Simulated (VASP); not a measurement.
# ScAl₃: a run that fails (energy difference of two geometries)

ScAl₃, Pm-3m (no. 221), 4 atoms in the cell. SCAN, energy difference of two geometries; PAW potentials Sc_sv, Al (PBE set).

INCAR:
```
SYSTEM = ScAl3
METAGGA  = SCAN           ! meta-GGA
ISMEAR   = 2              ! smearing method
SIGMA    = 0.1            ! smearing width, eV
LWAVE    = .FALSE.        ! write WAVECAR
LCHARG   = .FALSE.        ! write CHGCAR
ISIF     = 2              ! what is computed and relaxed
PREC     = Accurate       ! precision mode
LASPH    = .TRUE.         ! aspherical terms in the spheres
LREAL    = .FALSE.        ! projectors in reciprocal space
ALGO     = Damped         ! electronic algorithm
EDIFF    = 1E-6           ! SCF threshold, eV
NELM     = 89             ! most SCF steps
GGA_COMPAT= .FALSE.      
ENCUT    = 310            ! plane-wave cutoff, eV
LMIXTAU  = .TRUE.       
KPAR     = 8            
TIME     = 2.0           
```

KPOINTS:
```
Automatic mesh
0
Gamma
  9 9 9
  0 0 0
```

POSCAR:
```
ScAl3
1.0
    4.0878065700      0.0000000000      0.0000000000
    0.0000000000      4.0878065700      0.0000000000
    0.0000000000      0.0000000000      4.0878065700
Sc Al
1 3
Direct
    0.0000000000      0.0000000000      0.0000000000
    0.5000000000      0.5000000000      0.0000000000
    0.0000000000      0.5000000000      0.5000000000
    0.5000000000      0.0000000000      0.5000000000
```

Commands:
```
cat potpaw_PBE.64/Sc_sv/POTCAR potpaw_PBE.64/Al/POTCAR > POTCAR
mpirun -np 8 vasp_std > vasp.out
```

OSZICAR:
```
N       E                     dE             d eps       ncg     rms           ort
DAV:   1     0.163399199836E+03    0.16340E+03   -0.56218E+03   490   0.941E+02
DAV:   2    -0.414305984642E+01   -0.16754E+03   -0.16581E+03   490   0.429E+02
DAV:   3    -0.306604153073E+02   -0.26517E+02   -0.25796E+02   490   0.143E+02
DAV:   4    -0.387742605890E+02   -0.81138E+01   -0.77247E+01   490   0.557E+01
DAV:   5    -0.412620603217E+02   -0.24878E+01   -0.24420E+01   490   0.257E+01
SDA:   6    -0.363421369370E+02    0.49199E+01   -0.24358E+02   490   0.122E+02   0.000E+00
DMP:   7     0.830433333733E+02    0.11939E+03   -0.36167E+04   490   0.181E+04  -0.135E+03
[... 8 lines left out ...]
DMP:  85     0.218114612488E+03    0.24885E+01   -0.13669E+04   490   0.683E+03  -0.234E+03
DMP:  86     0.218575708810E+03    0.46110E+00   -0.69166E+03   490   0.346E+03  -0.158E+03
DMP:  87     0.219865407235E+03    0.12897E+01   -0.13405E+04   490   0.670E+03  -0.203E+03
DMP:  88     0.225054586116E+03    0.51892E+01   -0.74439E+03   490   0.372E+03  -0.179E+03
DMP:  89     0.228814623579E+03    0.37600E+01   -0.13987E+04   490   0.699E+03  -0.229E+03
   1 F= 0.22881462E+03 E0= 0.22881445E+03  d E =0.702957E-03
```

## What went wrong?

The electronic loop stops at its limit of 89 steps (NELM) without converging; the working input needs 22. Cause: damping step far too long. TIME is the step of the damped minimisation (ALGO = Damped), which diverges if the step is too long.

Changes that mend it:
```
- ALGO = Damped
- TIME = 2.0
+ ALGO = Normal
```

The faulty run was also given a lower NELM, to keep it short.

Time and hardware: 3 timed runs behind this (inputs of 4 atoms; 1 unconverged or failed) lasted 52 s to 31 min of wall time each, on 8 MPI ranks of Intel Xeon Platinum 8375C (Ice Lake). For example: SCAN relaxation, 31 min. The hosts were shared with other jobs, which can slow a run.
